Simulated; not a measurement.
**ScHg (Pm-3m), stationary points along a deformation path**

Method: DFT PBEsol, scalar-relativistic, plane waves, PAW. The runs took a 420 eV cutoff, a Γ-centred 16×16×16 mesh and Gaussian smearing (0.15 eV). Spin–orbit coupling is left out, which can shift energies with elements as heavy as these. No spin polarisation. Energies are free energies at this smearing, counted from the undisturbed cell; pressure is positive in compression.

Zero of the scan (as given, not relaxed at this level; it stands at -0.9 GPa, and it needn't be the usual structure):

```yaml
crystal:
  lattice:
    - [3.48000, 0.00000, 0.00000]
    - [0.00000, 3.48000, 0.00000]
    - [0.00000, 0.00000, 3.48000]
  atoms:
    - { symbol: Sc, position: [0.50000, 0.50000, 0.50000] }
    - { symbol: Hg, position: [0.00000, 0.00000, 0.00000] }
```

At fixed volume and fractional coordinates, lengths along (0.577, 0.577, 0.577) are scaled against those across it; ρ is that ratio over its starting value. V = 21.072 Å³/atom. Δσ is the stress along the axis less the mean stress across it (compression positive).

| ρ | ΔE (meV/atom) | Δσ (GPa) | space group |
| --- | --- | --- | --- |
| 0.500 | 5780.2 | 310.37 | R-3m |
| 0.600 | 2351.0 | 140.46 | R-3m |
| 0.710 | 857.2 | 68.84 | R-3m |
| 0.850 | 154.9 | 24.20 | R-3m |
| 0.930 | 27.0 | 8.97 | R-3m |
| 1.000 | 0.0 | 0.00 | Pm-3m |
| 1.080 | 23.2 | -6.36 | R-3m |
| 1.200 | 104.4 | -10.40 | R-3m |
| 1.410 | 245.2 | -8.41 | R-3m |
| 1.700 | 353.3 | -5.73 | R-3m |
| 2.000 | 408.4 | 0.00 | Fm-3m |

Question: How does the stress give the slope of the energy, and where is the energy stationary?

Answer: Along the path d ln(length) is 2/3 d ln ρ on the axis and −1/3 d ln ρ across it, so dE/d ln ρ = −(2/3) V Δσ: the energy falls with ρ where Δσ is positive. Δσ vanishes or changes sign at ρ = 1.000 (Pm-3m), a minimum at 0.0 meV/atom; at ρ = 2.000 (Fm-3m, an end of the scan), at 408.4 meV/atom. Pairs of stationary points between two samples would go unseen, and could change a minimum read from distant neighbours into a maximum. At ρ = 1.000, 2.000 the cell is cubic, where symmetry alone makes the stress isotropic and the slope zero.

Question: Which shear constant sets the curvature at ρ = 1?

Answer: For a cubic crystal E/V = (2/3) C (ln ρ)² with C = C44, so Δσ = −2C ln ρ. The parabola of Δσ against ln ρ through ρ = 0.930, 1 and 1.080 gives C ≈ 52 GPa with the ions clamped, rough because the steps are large. It is the stress–strain coefficient at this cell's pressure of -0.9 GPa, not the zero-pressure constant.

In a metal these slopes depend on the k mesh and the smearing.

Timing: 11 of the runs behind this (PBEsol single point; inputs of 2 atoms) took 5.4 to 21 s of wall time each (median 14 s), on one thread of Arm Neoverse V1. Launch command: `dft run input.yaml --threads 1 --pin off --max-ram 2560MiB --backend cpu --events-out ev --progress --plain --runs-dir out`. The hosts were shared with other jobs. The program was a development build.
